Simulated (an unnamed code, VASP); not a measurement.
## One calculation of ZnO (zincite), two programs

```
Zn O
1.0
     3.23520    0.00000    0.00000
    -1.61760    2.80177    0.00000
     0.00000    0.00000    5.21136
Zn O
2 2
Direct
  0.33333 0.66667 0.49969
  0.66667 0.33333 0.99969
  0.66667 0.33333 0.37932
  0.33333 0.66667 0.87932
```

Alike in both runs: functional r2SCAN; k mesh 9 × 9 × 6; occupations gaussian, width 0.02 eV; no spin polarisation.

The unnamed code relaxed the structure, and its values are those at the end. VASP's run is a single point on that final structure, the one shown.

```csv
,VASP,unnamed code
version,VASP 6.6.1,unnamed code
potentials or method,"VASP PAW PBE potentials, release 64 (Zn, O)","scalar-relativistic, plane waves, PAW"
plane-wave cutoff (eV),520,500
valence electrons in the cell,36,36
```

|  | VASP | unnamed code | unnamed code less VASP |
| --- | --- | --- | --- |
| gap on the k mesh at the Fermi level (eV) | 1.23 | 1.24 | +0.003 |
| least direct gap on the mesh (eV) | 1.23 | 1.24 | +0.003 |
| pressure (GPa) | 1.0 | 0.0 | -1.02 |
| rms of the force components (eV/Å) | 0.006 | 0.000 | -0.0057 |

With one functional, cell and mesh, what is left measures potentials, basis and numerics.

Caveats: the PAW data sets were made with another functional, which shifts forces and pressure a little (VASP). r2SCAN opens gaps a little over a GGA but as a rule still falls short of measured ones.

How long it took:

- unnamed code: 93 s of wall time on 2 threads of an AMD EPYC (Zen 3), started by `dft run input.yaml --threads 2 --pin off --max-ram 5120MiB --backend cpu --events-out ev --progress --plain --runs-dir out`.

Each time is that of a single run on a host shared with other jobs, which can slow it. The unnamed code's time covers its whole relaxation, of 6 steps. The unnamed code was a development build. These times show the scale of the cost.
